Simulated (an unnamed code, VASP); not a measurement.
TiSi: VASP beside the unnamed code

```
CELL_PARAMETERS angstrom
3.79895 0.00000 0.00000
0.00000 1.80670 2.13948
0.00000 -1.80670 2.13948
ATOMIC_POSITIONS crystal
Ti 0.00000 0.04484 0.04484
Si 0.50000 0.55666 0.55666
```

The cell comes from a database or a generator and needn't be the stable form of this composition.

Alike in both runs: task band structure; functional PBE; k mesh 7 × 10 × 10; occupations fermi-dirac, width 0.05 eV; no spin polarisation.

```csv
,VASP,unnamed code
version,VASP 6.6.1,unnamed code
potentials or method,"VASP PAW PBE potentials, release 54 (Ti_sv, Si)",unnamed-code PAW
plane-wave cutoff (eV),600,420
valence electrons in the cell,16,16
```

VASP gave:

| Quantity | Value |
| --- | --- |
| gap on the k mesh at the Fermi level (eV) | none |
| pressure (GPa) | -0.2 |
| largest component of the traceless stress (GPa) | 1.06 |
| rms of the force components (eV/Å) | 0.026 |

Question: Which values does the unnamed code return?

Answer: gap on the k mesh at the Fermi level (eV): none; pressure (GPa): -0.1; largest component of the traceless stress (GPa): 1.03; rms of the force components (eV/Å): 0.026.

Atom by atom the forces differ by 0.000 eV/Å (rms over components). A gap of «none» marks a metal or a gap that the smearing closes. With one functional, cell and mesh, what is left measures potentials, basis and numerics.

Time and hardware:

|  | VASP | unnamed code |
| --- | --- | --- |
| wall time | not given | 5.3 s |
| run on | 1 core | 2 threads |
| processor | Intel Xeon Platinum 8488C (Sapphire Rapids) | Arm Neoverse V1 |
| launch command | `mpirun -np 1 vasp_std > vasp.out` | `dft run input.yaml --threads 2 --pin off --max-ram 5632MiB --backend cpu --events-out ev --progress --plain --runs-dir out` |

Each run was timed once on a host shared with other jobs, which can slow it. A run may also have computed things that aren't shown. The unnamed code was a development build. These times show the scale of the cost.
